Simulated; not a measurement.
## WS2 under strain

These are results of DFT PBE, scalar-relativistic, plane waves, PAW, not measurements. Settings: 420 eV cutoff, 12×12×2 k-mesh, Gaussian smearing of 0.02 eV, no spin polarisation.

Reference structure (relaxed):

```
CELL_PARAMETERS angstrom
3.18775 0.00000 0.00000
-1.59387 2.76067 0.00000
0.00000 0.00000 22.42334
ATOMIC_POSITIONS crystal
W 0.66667 0.33333 0.33266
W 0.33333 0.66667 0.66599
W 0.00000 0.00000 0.99932
S 0.33333 0.66667 0.26259
S 0.66667 0.33333 0.06939
S 0.00000 0.00000 0.59593
S 0.33333 0.66667 0.40272
S 0.66667 0.33333 0.92926
S 0.00000 0.00000 0.73605
```

Deformation: all cell vectors scaled alike, the atoms relaxed, all within the symmetry that the strain leaves. Energies are extrapolated to zero smearing. Gaps are Kohn–Sham gaps over the whole zone.

Spin-orbit coupling is left out, which matters for the bands and energies of heavy elements.

```csv
strain (%),ΔE (meV/atom),a (Å),b (Å),c (Å),gap (eV)
-4.5,72.8,3.044,3.044,21.414,1.51
-3.0,31.3,3.092,3.092,21.751,1.65
-1.5,7.6,3.140,3.140,22.087,1.76
+0.0,0.0,3.188,3.188,22.423,1.64
+1.5,7.1,3.236,3.236,22.760,1.29
+3.0,27.6,3.283,3.283,23.096,0.98
+4.5,60.3,3.331,3.331,23.432,0.70
```

Problem. What stiffness (1/V) d²E/dε² at zero strain does a cubic fit over all points give?

Solution. A cubic fit gives (1/V) d²E/dε² = 480 GPa at zero strain (nine times the bulk modulus at fixed shape).

Problem. How fast does the gap move with strain on either side?

Solution. -83 meV per percent on the compressed side and -229 meV per percent on the stretched side.

This form isn't the usual stable structure of the compound.

Timing: 13 of the runs behind this (inputs of 9 atoms) took 40 s to 3.1 min of wall time each (median 2.2 min), on one thread of Arm Neoverse V1. Among them: PBE single point, 40 s; PBE relaxation (6 runs), 1.8 to 3.1 min each. Launch command: `dft run input.yaml --threads 1 --pin off --max-ram 2560MiB --backend cpu --events-out ev --progress --plain --runs-dir out`. Each time covers all that its run computed. The hosts were shared, and the program was a development build.
